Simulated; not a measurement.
## Relaxation of Al12Ga7N17

The calculation used DFT PBE, scalar-relativistic, plane waves, PAW. Settings: 420 eV cutoff, 2×2×2 k-mesh, shifted by half a step, Gaussian smearing of 0.01 eV, no spin polarisation.

What was changed: Ga on a N site (Wyckoff letter a), charge +0, atoms relaxed at the host's cell.

In a supercell of 36 atoms the defect feels its periodic images, and the cell reads as a metal on the mesh, so a level in the gap can't be told from a carrier in the bands.

Spin polarisation was left out.

Command:

```bash
dft run input.yaml --threads 4 --pin off --max-ram 10240MiB --backend cpu --events-out ev --progress --plain --runs-dir out
```

Input:

```yaml
crystal:
  lattice:
    - [1.9143666454, 0.0, -7.2299072435]
    - [5.7894607505, 4.7373964479, -0.001389473]
    - [5.7894607505, -4.7373964479, -0.001389473]
  atoms:
    - { symbol: Al, position: [0.6106663486, 0.9442146195, 0.9442146195] }
    - { symbol: Al, position: [0.6106663486, 0.6108812861, 0.2775479528] }
    - { symbol: Al, position: [0.6106663486, 0.2775479528, 0.6108812861] }
    - { symbol: Al, position: [0.2233272288, 0.8889051652, 0.8889051652] }
    - { symbol: Al, position: [0.2233272288, 0.5555718319, 0.2222384985] }
    - { symbol: Al, position: [0.2233272288, 0.2222384985, 0.5555718319] }
    - { symbol: Al, position: [0.5555723518, 0.2231076519, 0.2231076519] }
    - { symbol: Al, position: [0.5555723518, 0.8897743186, 0.5564409852] }
    - { symbol: Al, position: [0.5555723518, 0.5564409852, 0.8897743186] }
    - { symbol: Al, position: [0.8866289053, 0.5538924458, 0.5538924458] }
    - { symbol: Al, position: [0.8866289053, 0.2205591124, 0.8872257791] }
    - { symbol: Al, position: [0.8866289053, 0.8872257791, 0.2205591124] }
    - { symbol: Ga, position: [0.9422579499, 0.277157432, 0.277157432] }
    - { symbol: Ga, position: [0.9422579499, 0.9438240987, 0.6104907653] }
    - { symbol: Ga, position: [0.9422579499, 0.6104907653, 0.9438240987] }
    - { symbol: Ga, position: [0.2784367175, 0.6095513958, 0.6095513958] }
    - { symbol: Ga, position: [0.2784367175, 0.2762180625, 0.9428847292] }
    - { symbol: Ga, position: [0.2784367175, 0.9428847292, 0.2762180625] }
    - { symbol: Ga, position: [0.8147534322, 0.1473034985, 0.1473034985] }
    - { symbol: "N", position: [0.8147534322, 0.8139701651, 0.4806368318] }
    - { symbol: "N", position: [0.8147534322, 0.4806368318, 0.8139701651] }
    - { symbol: "N", position: [0.1471523341, 0.4813652367, 0.4813652367] }
    - { symbol: "N", position: [0.1471523341, 0.1480319033, 0.81469857] }
    - { symbol: "N", position: [0.1471523341, 0.81469857, 0.1480319033] }
    - { symbol: "N", position: [0.4850254221, 0.8184266004, 0.8184266004] }
    - { symbol: "N", position: [0.4850254221, 0.4850932671, 0.1517599337] }
    - { symbol: "N", position: [0.4850254221, 0.1517599337, 0.4850932671] }
    - { symbol: "N", position: [0.0987609828, 0.7647622466, 0.7647622466] }
    - { symbol: "N", position: [0.0987609828, 0.4314289133, 0.0980955799] }
    - { symbol: "N", position: [0.0987609828, 0.0980955799, 0.4314289133] }
    - { symbol: "N", position: [0.4362948776, 0.0952499886, 0.0952499886] }
    - { symbol: "N", position: [0.4362948776, 0.7619166553, 0.428583322] }
    - { symbol: "N", position: [0.4362948776, 0.428583322, 0.7619166553] }
    - { symbol: "N", position: [0.7563224593, 0.431428719, 0.431428719] }
    - { symbol: "N", position: [0.7563224593, 0.0980953857, 0.7647620524] }
    - { symbol: "N", position: [0.7563224593, 0.7647620524, 0.0980953857] }
  host:
    lattice:
      - [5.7894607505, -1.5791321493, -0.001389473]
      - [5.7894607505, 1.5791321493, -0.001389473]
      - [-1.9143666454, 0.0, 7.2299072435]
    atoms:
      - { symbol: Al, position: [0.9442146195, 0.9442146195, 0.3893336514] }
      - { symbol: Al, position: [0.8889051652, 0.8889051652, 0.7766727712] }
      - { symbol: Al, position: [0.2231076519, 0.2231076519, 0.4444276482] }
      - { symbol: Al, position: [0.5538924458, 0.5538924458, 0.1133710947] }
      - { symbol: Ga, position: [0.277157432, 0.277157432, 0.0577420501] }
      - { symbol: Ga, position: [0.6095513958, 0.6095513958, 0.7215632825] }
      - { symbol: "N", position: [0.1473034985, 0.1473034985, 0.1852465678] }
      - { symbol: "N", position: [0.4813652367, 0.4813652367, 0.8528476659] }
      - { symbol: "N", position: [0.8184266004, 0.8184266004, 0.5149745779] }
      - { symbol: "N", position: [0.7647622466, 0.7647622466, 0.9012390172] }
      - { symbol: "N", position: [0.0952499886, 0.0952499886, 0.5637051224] }
      - { symbol: "N", position: [0.431428719, 0.431428719, 0.2436775407] }
basis:
  ecutwfc: 420
  xc_grid: 2
kpoints:
  mp_grid: { grid: [2, 2, 2], shift: [0.5, 0.5, 0.5] }
hamiltonian:
  xc: pbe
scf:
  occupations: { method: gaussian, width: 0.01 }
output:
  forces: true
  stress: false
  eigenvalues: true
  charged_corrections: { defect_position: [0.81475343, 0.1473035, 0.1473035] }
  write_density: true
  write_potential: true
  elf: true
  volumetric_format: npy
relax:
  adjacent_minimum: "off"
  f_tol: 0.025
  max_steps: 45
```

F is the free energy.

Steps:

```
step F − F(1) (eV) largest force component (eV/Å)
   1         0.0000                           9.507
   2        -4.5476                           3.048
   3        -5.1664                           1.286
   4        -5.5898                           0.275
   5        -5.6092                           0.089
   6        -5.6134                           0.085
   7        -5.6173                           0.064
   8        -5.6097                           0.213
   9        -5.6194                           0.020
```

Relaxed structure:

```cif
data_structure
_symmetry_space_group_name_H-M 'P 1'
_symmetry_Int_Tables_number 1
_cell_length_a 7.4791
_cell_length_b 7.4807
_cell_length_c 7.4807
_cell_angle_alpha 78.586
_cell_angle_beta 78.564
_cell_angle_gamma 78.564
_cell_volume 396.56
loop_
_atom_site_label
_atom_site_type_symbol
_atom_site_fract_x
_atom_site_fract_y
_atom_site_fract_z
_atom_site_occupancy
Al1 Al 0.61426 0.94636 0.94636 1
Al2 Al 0.60926 0.60278 0.28036 1
Al3 Al 0.60926 0.28036 0.60278 1
Al4 Al 0.22192 0.89040 0.89040 1
Al5 Al 0.22893 0.56183 0.22542 1
Al6 Al 0.22893 0.22542 0.56183 1
Al7 Al 0.50942 0.22592 0.22592 1
Al8 Al 0.55641 0.89007 0.55671 1
Al9 Al 0.55641 0.55671 0.89007 1
Al10 Al 0.88903 0.55863 0.55863 1
Al11 Al 0.88726 0.22963 0.83857 1
Al12 Al 0.88726 0.83857 0.22963 1
Ga1 Ga 0.96382 0.29741 0.29741 1
Ga2 Ga 0.94607 0.94224 0.60278 1
Ga3 Ga 0.94607 0.60278 0.94224 1
Ga4 Ga 0.28176 0.61342 0.61342 1
Ga5 Ga 0.27096 0.28062 0.94154 1
Ga6 Ga 0.27096 0.94154 0.28062 1
Ga7 Ga 0.82664 0.15060 0.15060 1
N1 N 0.81530 0.80860 0.48668 1
N2 N 0.81530 0.48668 0.80860 1
N3 N 0.14964 0.48386 0.48386 1
N4 N 0.14721 0.15042 0.81350 1
N5 N 0.14721 0.81350 0.15042 1
N6 N 0.48395 0.81906 0.81906 1
N7 N 0.48275 0.48482 0.15309 1
N8 N 0.48275 0.15309 0.48482 1
N9 N 0.09722 0.76605 0.76605 1
N10 N 0.11231 0.44508 0.09769 1
N11 N 0.11231 0.09769 0.44508 1
N12 N 0.41984 0.09023 0.09023 1
N13 N 0.43740 0.76227 0.42657 1
N14 N 0.43740 0.42657 0.76227 1
N15 N 0.75660 0.44281 0.44281 1
N16 N 0.75187 0.09376 0.74632 1
N17 N 0.75187 0.74632 0.09376 1
```

The run converged. It took 100 s on 4 threads of Arm Neoverse V1, on a shared host, peak memory 1 GiB.